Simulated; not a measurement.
# ZrTi$_{3}$: what symmetry allows forces and stress to be

```yaml
crystal:
  lattice:
    - [6.05735, 0.00000, 0.00000]
    - [-3.02867, 5.24582, 0.00000]
    - [0.00000, 0.00000, 4.75398]
  atoms:
    - { symbol: Zr, position: [0.66667, 0.33333, 0.25000] }
    - { symbol: Zr, position: [0.36908, 0.73815, 0.75000] }
    - { symbol: Ti, position: [0.32074, 0.16037, 0.75000] }
    - { symbol: Ti, position: [0.83963, 0.16037, 0.75000] }
    - { symbol: Ti, position: [0.83963, 0.67926, 0.75000] }
    - { symbol: Ti, position: [0.67926, 0.83963, 0.25000] }
    - { symbol: Ti, position: [0.16037, 0.83963, 0.25000] }
    - { symbol: Ti, position: [0.16037, 0.32074, 0.25000] }
```

Computed with an electronic-structure code, DFT PBE, scalar-relativistic, plane waves, PAW.

Settings: cutoff 420 eV, Γ-centred mesh 6×6×8 on the computed 8-atom cell, Gaussian smearing of 0.10 eV; no spin polarisation.

This distorted cell has space group Amm2, with 4 operations.

Without a calculation: in which directions can each atom feel a force?

A force must be left unchanged by every operation that keeps its atom in place, so it lies in the space that those operations leave fixed. Atoms that the group maps onto each other feel forces of one size.
| atom | site symmetry | operations at the site | equivalent to atom | allowed force (Cartesian) |
| --- | --- | --- | --- | --- |
| Zr1 | mm2 | 4 | 1 | along (0.00, 1.00, 0.00) |
| Zr2 | mm2 | 4 | 2 | along (0.00, 1.00, 0.00) |
| Ti3 | m.. | 2 | 3 | in the plane normal to (0.00, 0.00, 1.00) |
| Ti4 | m.. | 2 | 3 | in the plane normal to (0.00, 0.00, 1.00) |
| Ti5 | mm2 | 4 | 5 | along (0.00, 1.00, 0.00) |
| Ti6 | m.. | 2 | 6 | in the plane normal to (0.00, 0.00, 1.00) |
| Ti7 | m.. | 2 | 6 | in the plane normal to (0.00, 0.00, 1.00) |
| Ti8 | mm2 | 4 | 8 | along (0.00, 1.00, 0.00) |

That leaves 8 independent force components of 24, tied by 1 condition that the forces sum to zero, so 7 remain. A relaxation in this cell that keeps the symmetry moves the atoms in these directions alone.

And the stress tensor?

It must be invariant under the point group, which leaves 3 independent components: yz, xz, xy vanish.

Do the computed values obey this?

Yes. Forces (eV/Å):
```
Zr1  0.000 -0.441  0.000
Zr2  0.000 -2.268  0.000
Ti3 -0.586  0.976  0.000
Ti4  0.586  0.976  0.000
Ti5  0.000  0.168  0.000
Ti6  0.462  0.047  0.000
Ti7 -0.462  0.047  0.000
Ti8  0.000  0.496  0.000
```

Stress (GPa, compression positive, xx yy zz yz xz xy): 2.31 -0.08 1.00 0.00 0.00 0.00. The program imposes the same operations on density, forces and stress, so this confirms the analysis and is no independent test of the calculation.

Cost: 1 run of about 0.68 core-minutes, on Arm Neoverse V2 (shared hosts).